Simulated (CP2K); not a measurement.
## BePd under changes of volume

One of the cells (11.130 Å³/atom); the others are scaled copies at fixed shape and fractional positions:

```
Pd Be
1.0
     2.81300    0.00000    0.00000
     0.00000    2.81300    0.00000
     0.00000    0.00000    2.81300
Pd Be
1 1
Direct
  0.50000 0.50000 0.50000
  0.00000 0.00000 0.00000
```

* Program: CP2K 2026.2
* Functional: LDA
* Potentials or basis: GTH_POTENTIALS Pd GTH-PADE-q18, Be GTH-PADE-q4; TZVP-MOLOPT-PBE-GTH basis
* Density cutoff: 11565 eV
* k mesh: 9 × 9 × 9
* Occupations: fermi-dirac, width 0.0259 eV
* Spin: no spin polarisation

```tsv
volume (Å³/atom)	energy over the lowest point (meV/atom)	pressure (GPa)
10.462	1.18	3.2
10.684	0.00	-1.4
10.907	4.80	-5.4
11.130	14.91	-9.1
11.352	?	?
11.575	48.83	-15.1
11.797	71.62	-17.6
```

Q: What does the run at 11.352 Å³/atom give?

A: Energy over the lowest point 29.77 meV/atom; pressure -12.3 GPa.

Worked out: A Birch-Murnaghan fit of order 3 (a polynomial in V^(-2/3)) to the other rows has its minimum at 10.61 Å³/atom with B0 = V·E''(V) = 212 GPa and B' = 4.4. It gives 29.72 meV/atom at 11.352 Å³/atom, against the run's 29.77, and -dE/dV = -12.3 GPa, against -12.3.

Energies are extrapolated to zero smearing.

Caveats: the basis of atomic orbitals isn't converged, which shifts pressures, moduli and gaps.

Time and hardware: 7 timed runs behind this (LDA single point; inputs of 2 atoms) took 41 to 59 s of wall time each (median 49 s), on one thread of Arm Neoverse V1. Launch command: `OMP_NUM_THREADS=1 cp2k.psmp -i bepd_eos.inp -o bepd_eos.out`. The hosts were shared, so the times are rough.
